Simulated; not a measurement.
**1 layer of TiSe2: levels at named points**

Take 1 layer of TiSe2 out of the relaxed bulk and relax. Aim: the gap, band edges and levels at named points of 1 layer of TiSe2.

A COD entry behind a cell of this session may itself be a prediction, so a difference from it is no test against experiment.

Program: an electronic-structure code. Level of theory: DFT PBE+D3(BJ), scalar-relativistic, plane waves, PAW. These are calculated values, not measurements.

That is the level of the relaxation; later steps name their own.

2 further runs of the same task are left out: 2 set aside as unsound or not needed.

**1. The system as given**

Symmetry: P-3m1, No. 164, trigonal system. The conventional cell has a = 3.481 Å, b = 3.481 Å, c = 5.873 Å, α = 90.00°, β = 90.00°, γ = 120.00°. Ti (site symmetry -3m) is surrounded by 6 Se at 2.54 Å. Se (site symmetry 3m) has 3 Ti at 2.54 Å as nearest neighbours.

Coordinates:

```cif
data_structure
_symmetry_space_group_name_H-M 'P 1'
_symmetry_Int_Tables_number 1
_cell_length_a 3.4807
_cell_length_b 3.4807
_cell_length_c 5.8732
_cell_angle_alpha 90.000
_cell_angle_beta 90.000
_cell_angle_gamma 120.000
_cell_volume 61.62
loop_
_atom_site_label
_atom_site_type_symbol
_atom_site_fract_x
_atom_site_fract_y
_atom_site_fract_z
_atom_site_occupancy
Ti1 Ti 0.00000 0.00000 0.00000 1
Se1 Se 0.33333 0.66667 0.26467 1
Se2 Se 0.66667 0.33333 0.73533 1
```

It is the result of an earlier relaxation at this level (volume 20.54 Å³/atom; gap on the mesh: none (metal)).

**2. The sheet**

The sheet was cut and relaxed in an earlier session:

```xyz
3
Lattice="3.4837 0.0000 0.0000 -1.7419 3.0170 0.0000 0.0000 0.0000 32.2177" Properties=species:S:1:pos:R:3 pbc="T T T"
Se    1.7419    1.0057   14.5446
Ti    0.0000    0.0000   16.1089
Se    0.0000    2.0113   17.6731
```

**3. Energy of exfoliation**

Sheet less bulk: 125.0 meV/atom, which over the bulk's in-plane cell is 35.7 meV/Å².

**4. Levels with PBE+D3(BJ) on the hybrid's mesh**

File input.yaml:

```yaml
crystal:
  lattice:
    - [3.4837454414, 0.0, 0.0]
    - [-1.7418727207, 3.0170120526, 0.0]
    - [0.0, 0.0, 32.2177238586]
  atoms:
    - { symbol: Se, position: [0.6666666667, 0.3333333333, 0.4514484436] }
    - { symbol: Ti, position: [0.0, 0.0, 0.5] }
    - { symbol: Se, position: [0.3333333333, 0.6666666667, 0.5485515564] }
  periodic: [true, true, false]
basis:
  ecutwfc: 420
kpoints:
  mp_grid: { grid: [6, 6, 1] }
  band_path:
    path:
      - [0.0, 0.0, 0.0]
      - [0.5, 0.0, 0.0]
      - [0.3333333333, 0.3333333333, 0.0]
      - [0.0, 0.46666667, 0.0]
    npoints: 1
hamiltonian:
  xc: pbe
  dispersion: d3bj
scf:
  occupations: { method: gaussian, width: 0.1 }
  n_extra_bands: 6
output:
  forces: true
  stress: true
  eigenvalues: true
```

Launch:

```console
dft run input.yaml --threads 2 --pin off --max-ram 5120MiB --backend cpu --events-out ev --progress --plain --runs-dir out
```

Log:

```text
Warning: RAYON_NUM_THREADS=2 ignored (pool sized by the plan → 2); use --threads N
scf.n_extra_bands = 6 over 22 filled bands (N_el = 44.0): the run solves 28 bands
Engine: dft, x86_64-unknown-linux-gnu
Pseudopotentials: kind: paw
Pseudopotential: Se, paw, valence charge 16, recommended cutoff 420 eV (normal), Se.paw
Pseudopotential: Ti, paw, valence charge 12, recommended cutoff 420 eV (normal), Ti.paw
Functional definition: PBE
  parameter kappa = 0.804
  parameter beta = 0.06672455060314922
  exchange = pbe_x(kappa = kappa, mu = beta*pi^2/3)
  correlation = pbe_c(beta = beta)
Crystal: 3 atoms, lattice volume = 338.624 Å³
Basis set: ecut = 420 eV, 6593 PW (Γ), exchange–correlation on 48×48×432 points (8 copies of the dense FFT grid, shifted against one another)
Bands: 28, of which v1, the nominal top of the filled ones, is band 22 counted from 1 (21 counted from 0)
Symmetry: 12 space group operations
Space group: P-3m1 (ITA 164), of the structure as read, at distance tolerance 7.0e-5 Å
k-points: 7 of 36
Non-local potential: Se, projectors of the file, l = 0: 2, l = 1: 2, l = 2: 3, l = 3: 1
Non-local potential: Ti, projectors of the file, l = 0: 3, l = 1: 2, l = 2: 3, l = 3: 1
PAW form: soft (Blöchl's): semilocal exchange-correlation on the pseudo side does not see the compensation charge
PAW one-centre angular grid: Se, 590 points (default); XC on 64 Gauss nodes
PAW one-centre angular grid: Ti, 590 points (default); XC on 64 Gauss nodes
Initial density: superposition of atomic densities (neutral atoms: chi_scale 0, normalization atom), corrected by the library's trained network
Initial wavefunctions: pseudopotential atomic-orbital guess
Functional: x = pbe(κ = 0.804, μ = 0.2195149727645171), c = pbe(β = 0.06672455060314922)
SCF iter   1: F=—  HF=-13442.096541 eV  |F-HF|=—  |Δ(HF+E_count)|=         —  Δρ=7.45e-4  dr2=1.90e-3  ethr=1.77e-3  ⟨swp⟩=10.1  Hψ=1098  notcnv=0
preconditioner: auto → LDOS  [insulator: Δε(μ)=0.167 eV  Ē_g=7.801 eV  σ=0.100 eV  W_gap=0.61  n_scr=18 (ndim 8)  ℏωp=8.1 eV  f_vac=0.786  D(μ)=1.13/eV (n_scr^D=6)  ε∞_Penn≈2.1  β→1.0]
SCF iter   2: F=—  HF=-13442.090671 eV  |F-HF|=—  |Δ(HF+E_count)|=   5.87e-3  Δρ=3.06e-4  dr2=2.44e-4  ethr=4.31e-6  ⟨swp⟩=4.1  Hψ=523  notcnv=0  defer=5
SCF iter   3: F=—  HF=-13442.090736 eV  |F-HF|=—  |Δ(HF+E_count)|=   6.55e-5  Δρ=1.19e-4  dr2=7.07e-5  ethr=5.55e-7  ⟨swp⟩=3.0  Hψ=385  notcnv=0  defer=5
SCF iter   4: F=—  HF=-13442.090866 eV  |F-HF|=—  |Δ(HF+E_count)|=   1.30e-4  Δρ=5.14e-5  dr2=1.50e-5  ethr=1.61e-7  ⟨swp⟩=3.3  Hψ=420  notcnv=0  defer=5
SCF iter   5: F=—  HF=-13442.090866 eV  |F-HF|=—  |Δ(HF+E_count)|=   5.06e-7  Δρ=1.33e-5  dr2=6.54e-7  ethr=3.42e-8  ⟨swp⟩=2.0  Hψ=249  notcnv=0  defer=5
SCF iter   6: F=—  HF=-13442.090867 eV  |F-HF|=—  |Δ(HF+E_count)|=   8.09e-7  Δρ=1.02e-5  dr2=5.85e-7  ethr=2.27e-10  ⟨swp⟩=17.3  Hψ=1205  notcnv=0
SCF iter   7: F=-13442.090867 eV  HF=-13442.090867 eV  |F-HF|=4.44e-9  |Δ(HF+E_count)|=   9.84e-8  Δρ=1.88e-6  dr2=2.00e-8  ethr=2.27e-10  ⟨swp⟩=7.9  Hψ=796  notcnv=0
SCF 1 converged in 7 iterations: F = -13442.090867 eV  dr2 = 2.00e-8
NSCF: frozen V_eff on 4 k-points
SCF converged after 7 iterations
Free energy (F): -13442.090867 eV
Harris-Foulkes:  -13442.090867 eV  (|F-HF|=4.44e-9)
Internal energy: -13442.085200 eV  (E = F + TS)
E sigma→0 (E₀):  -13442.088034 eV
Entropy (-TS):   -0.005668 eV (-1.889 meV/atom)
Fermi energy:    -5.331456 eV
--- Per-component energies (eV) ---
  E_band       = -1576.524383
  E_kinetic    = 509.674102
  E_local      = -112659.905181  (includes V_loc(G=0)·N_el)
  E_nonlocal   = -1185.220171
  E_hartree    = 55904.647135
  E_xc         = -306.953481
  E_vxc        = -319.657533  (∫ρ·V_xc dr)
  E_paw        = -4868.867863  (= ΣΔE_a)
  E_vpaw       = 269.290721  (= ΣTr[D̂ρ^β])
  E_aug_tail   = -0.001080  (compensation charges beyond the density's cutoff)
  E_ewald      = 49165.460621
  E_disp       = -0.919282  (pairwise vdW)
  E_smearing   = -0.005668  (= −TS)
  E_closure    = 0.000000  (closes the sum)
  Σ components = -13442.090867   (vs F -13442.090867, Δ=0.00e0)
--- Forces (eV/Å), atoms counted from 1 ---
  atom   1  Se    -0.00000000    -0.00000000     0.00997025
  atom   2  Ti     0.00000000     0.00000000     0.00000000
  atom   3  Se     0.00000000     0.00000000    -0.00997025
  max |Σ_I F_I| component: 4.63e-18 eV/Å
--- 2D stress c σ (N/m, compression-positive) ---
        0.052204       0.000000       0.000000
        0.000000       0.052204       0.000000
        0.000000       0.000000       0.000000
  P = ½ c Tr σ = 0.0522 N/m
--- Band table (eV; the first three rows and the last of 7) ---
  k-point 0: bands = ["-62.8161", "-52.5072", "-52.5072", "-52.5069", "-52.5069", "-52.4833", "-52.4833", "-52.4831", "-52.4831", "-52.4717", "-52.4715", "-39.0565", "-39.0254", "-39.0254", "-19.0223", "-18.1110", "-9.8862", "-7.3683", "-7.3683", "-6.8150", "-4.7598", "-4.7598", "-4.6696", "-4.6696", "-4.4997", "-1.6886", "-1.6886", "-0.6849"]
  k-point 1: bands = ["-62.8139", "-52.5070", "-52.5069", "-52.5066", "-52.5064", "-52.4836", "-52.4835", "-52.4831", "-52.4831", "-52.4715", "-52.4712", "-39.0519", "-39.0499", "-39.0312", "-18.7240", "-17.9650", "-9.5190", "-8.3072", "-7.3127", "-6.8339", "-6.2831", "-5.7403", "-4.7799", "-3.8805", "-3.8688", "-2.6192", "-1.9022", "-0.1005"]
  k-point 2: bands = ["-62.8096", "-52.5070", "-52.5066", "-52.5055", "-52.5054", "-52.4839", "-52.4837", "-52.4832", "-52.4830", "-52.4709", "-52.4707", "-39.1025", "-39.0427", "-39.0388", "-18.0183", "-17.6408", "-9.5033", "-9.0631", "-8.4480", "-7.4034", "-6.7989", "-6.2168", "-5.1879", "-3.7503", "-3.5547", "-2.2103", "-1.9002", "0.6250"]
  k-point 6: bands = ["-62.8064", "-52.5061", "-52.5057", "-52.5057", "-52.5054", "-52.4838", "-52.4838", "-52.4835", "-52.4832", "-52.4704", "-52.4704", "-39.0960", "-39.0960", "-39.0301", "-17.3670", "-17.3670", "-9.2878", "-9.2809", "-9.2809", "-8.0329", "-7.5926", "-7.5926", "-4.0129", "-3.7755", "-3.7755", "-2.2785", "-2.2785", "1.5493"]
```

It took 6.5 s on 2 threads of Intel Xeon at 2.70GHz, shared host; peak memory 0.58 GiB.

Levels at named points, in eV from the top of the last band filled by count:

```csv
point,band 20,band 21,band 22,band 23,band 24,band 25
Γ,-2.06,0.00,0.00,0.09,0.09,0.26
M,-2.79,-2.45,-1.49,-0.59,0.96,1.35
K,-3.27,-2.83,-2.83,0.75,0.98,0.98
bottom*,-2.79,-2.44,-1.49,-0.59,0.96,1.35
```

* Points where the relaxation's level has its edges, typed into the path; another level's edges can lie beside them.

(Part 1 of 2 ends here.)
